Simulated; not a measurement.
Space group Pnma (No. 62). a = 6.007 Å, b = 3.647 Å, c = 7.080 Å, α = 90.00°, β = 90.00°, γ = 90.00°
```tsv
atom	site	symmetry	x	y	z
Ca	4c	.m.	0.2521	0.2500	0.8960
F	4c	.m.	0.4865	0.2500	0.1594
F	4c	.m.	0.6409	0.7500	0.4213
```

Equation of state of this CaF₂ structure (not necessarily the ground state), with shape and atoms relaxed at each volume where symmetry leaves them free. Computed with DFT PBE, scalar-relativistic, plane waves, PAW.

Plane waves to 420 eV, a k mesh through Γ of 4×6×4 on the computed 12-atom cell and Gaussian smearing (0.02 eV); no spin polarisation.

| V (Å³/atom) | E − E(largest V) (meV/atom) | P (GPa) | gap on mesh (eV) |
| --- | --- | --- | --- |
| 11.376 | 32.31 | 12.13 | 8.17 |
| 11.764 | 7.93 | 8.14 | 8.11 |
| 12.152 | -7.65 | 4.84 | 7.92 |
| 12.539 | -15.99 | 2.15 | 7.69 |
| 12.927 | -18.49 | 0.00 | 7.47 |
| 13.315 | -16.46 | -1.64 | 7.26 |
| 13.703 | -10.99 | -2.84 | 7.07 |
| 14.220 | 0.00 | -3.93 | 6.84 |

Q: Fit a third-order Birch–Murnaghan equation to E(V).

A: V0 = 12.94 Å³/atom, B0 = 61 GPa, B0' = 7.3.

This form isn't the usual stable structure of the compound.

Cost: 8 runs of about 16 core-minutes in all, on Arm Neoverse V1 (shared hosts).